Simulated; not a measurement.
## Relaxation path: Tl2S

DFT, PBE, PAW with the program's default frozen-core files, scalar-relativistic; a Γ-centred 7×7×4 k mesh, Fermi–Dirac smearing of 0.02 eV, no spin polarisation. The run relaxes cell and atoms at a target pressure of 0 GPa.

Command: `dft run input.yaml --threads 1 --pin off --max-ram 3072MiB --backend cpu --events-out ev --progress --plain --runs-dir out` It took 21 s on 1 thread of Arm Neoverse V1, on a shared host, peak memory 0.37 GiB.

PAW: frozen-core files, cutoff 420 eV; forces are relaxed below 0.005 eV/Å.

Each step lists its free energy a cell above the last geometry, the pressure, the cell vectors (Å), and Cartesian positions (Å) with forces (eV/Å).

The first step:

```
step 1  dF = 126.57 meV  P = 3.47 GPa
  cell 4.0500 0.0000 0.0000  -2.0250 3.5074 0.0000  0.0000 0.0000 6.0633
  Tl 0.0000 2.3383 4.4008   0.0000 0.0000 -0.1825
  Tl 2.0250 1.1691 1.6626   0.0000 0.0000 0.1825
  S 0.0000 0.0000 0.0000   0.0000 0.0000 0.0000
```

Spin–orbit coupling is left out, which matters for the heavy atoms.

Where does the relaxation end, and by which steps?

After 7 geometries, with conventional a, b, c = 4.281, 4.281, 6.353 Å, at 33.606 Å³/atom (+17.05 % against the start) in space group P-3m1, with a shortest distance of 2.966 Å. The further steps:
```
step 2  dF = 9.89 meV  P = 0.55 GPa
  cell 4.2183 0.0000 0.0000  -2.1092 3.6532 0.0000  0.0000 0.0000 6.2220
  Tl 0.0000 2.4355 4.5601   0.0000 0.0000 0.0442
  Tl 2.1092 1.2177 1.6619   0.0000 0.0000 -0.0442
  S 0.0000 0.0000 0.0000   0.0000 0.0000 0.0000
step 3  dF = 3.57 meV  P = 0.36 GPa
  cell 4.2972 0.0000 0.0000  -2.1486 3.7215 0.0000  0.0000 0.0000 6.2668
  Tl 0.0000 2.4810 4.6639   0.0000 0.0000 -0.1240
  Tl 2.1486 1.2405 1.6030   0.0000 0.0000 0.1240
  S 0.0000 0.0000 0.0000   0.0000 0.0000 0.0000
step 4  dF = 0.34 meV  P = -0.04 GPa
  cell 4.2997 0.0000 0.0000  -2.1499 3.7237 0.0000  0.0000 0.0000 6.2665
  Tl 0.0000 2.4824 4.6356   0.0000 0.0000 0.0094
  Tl 2.1499 1.2412 1.6308   0.0000 0.0000 -0.0094
  S 0.0000 0.0000 0.0000   0.0000 0.0000 0.0000
step 5  dF = 0.10 meV  P = 0.02 GPa
  cell 4.2907 0.0000 0.0000  -2.1453 3.7158 0.0000  0.0000 0.0000 6.2938
  Tl 0.0000 2.4772 4.6603   0.0000 0.0000 0.0004
  Tl 2.1453 1.2386 1.6334   0.0000 0.0000 -0.0004
  S 0.0000 0.0000 0.0000   0.0000 0.0000 0.0000
step 6  dF = -0.01 meV  P = 0.03 GPa
  cell 4.2820 0.0000 0.0000  -2.1410 3.7083 0.0000  0.0000 0.0000 6.3370
  Tl 0.0000 2.4722 4.6993   0.0000 0.0000 -0.0044
  Tl 2.1410 1.2361 1.6377   0.0000 0.0000 0.0044
  S 0.0000 0.0000 0.0000   0.0000 0.0000 0.0000
step 7  dF = 0.00 meV  P = 0.01 GPa
  cell 4.2806 0.0000 0.0000  -2.1403 3.7071 0.0000  0.0000 0.0000 6.3531
  Tl 0.0000 2.4714 4.7135   0.0000 0.0000 -0.0020
  Tl 2.1403 1.2357 1.6396   0.0000 0.0000 0.0020
  S 0.0000 0.0000 0.0000   0.0000 0.0000 0.0000
step 8  dF = -2.06 meV  P = 0.00 GPa  (same geometry on a basis chosen anew; earlier energies don't compare to the last digit)
  cell 4.2806 0.0000 0.0000  -2.1403 3.7071 0.0000  0.0000 0.0000 6.3531
  Tl 0.0000 2.4714 4.7135   0.0000 0.0000 -0.0014
  Tl 2.1403 1.2357 1.6396   0.0000 0.0000 0.0014
  S 0.0000 0.0000 0.0000   0.0000 0.0000 0.0000
```
